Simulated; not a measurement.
## B₃H₁₂N: ²H nuclear quadrupole resonance

Cell: a refined structure from the COD whose atoms were relaxed with PBE, the cell held.

Space group Cmcm (No. 63); a = 7.1530, b = 8.2648, c = 8.3895 Å.

| site | Wyckoff | site symmetry | x | y | z |
| --- | --- | --- | --- | --- | --- |
| B1 | 4c | m2m | 0.5000 | 0.3859 | 0.7500 |
| B3 | 8f | m.. | 0.5000 | 0.2007 | 0.6430 |
| H7 | 16h | 1 | 0.3568 | 0.1411 | 0.5924 |
| H15 | 8f | m.. | 0.5000 | 0.3406 | 0.5814 |
| H19 | 8g | ..m | 0.8576 | 0.9644 | 0.7500 |
| H23 | 8g | ..m | 0.6176 | 0.7278 | 0.7500 |
| H27 | 8f | m.. | 0.5000 | 0.8712 | 0.6488 |
| N | 4c | m2m | 0.5000 | 0.8002 | 0.7500 |

One atom of each set is listed; the run and its k-mesh use a cell of 32 atoms with edges of 5.47, 5.47, 8.39 Å.

Method: Kohn–Sham DFT, PBE, plane waves and PAW, scalar-relativistic, 420 eV cutoff, Γ-centred 5×5×4 k-points, Fermi–Dirac smearing 0.05 eV.

²H: I = 1, Q = 2.858 mb (year-2017 value). Static lattice, zero field.

(1) At which frequencies do the ²H NQR lines lie?

## Answers

(1) For I = 1 the lines are ν± = (3/4)|C_Q|(1 ± η/3) and ν₀ = |C_Q|η/2.

```csv
site,atoms,V_zz (10²¹ V/m²),C_Q (MHz),η,line frequencies (MHz)
H7,8,1.84,0.127,0.05,"0.00329, 0.0936, 0.0968"
H15,4,1.24,0.086,0.75,"0.0324, 0.0482, 0.0805"
H19,4,1.86,0.128,0.02,"0.00125, 0.0956, 0.0969"
H23,4,3.04,0.210,0.00,"0.00045, 0.157, 0.158"
H27,4,3.02,0.209,0.01,"0.00128, 0.156, 0.157"
```

At H7 and H19 V_zz points along its bond to B (within 1°) in each case. At H23 and H27 V_zz points along its bond to N (within 1°) in each case.

The lattice is static: at room temperature ammonium may turn and average the couplings of its hydrogen.

The run behind this (32 atoms in its input) took 2.7 min on one thread of AMD EPYC 7R43 (Zen 3), with a peak memory of 0.79 GiB. The command was `dft run input.yaml --threads 1 --pin off --max-ram 2560MiB --backend cpu --events-out ev --progress --plain --runs-dir out`. The host was shared, so the time is rough. The program was a development build.
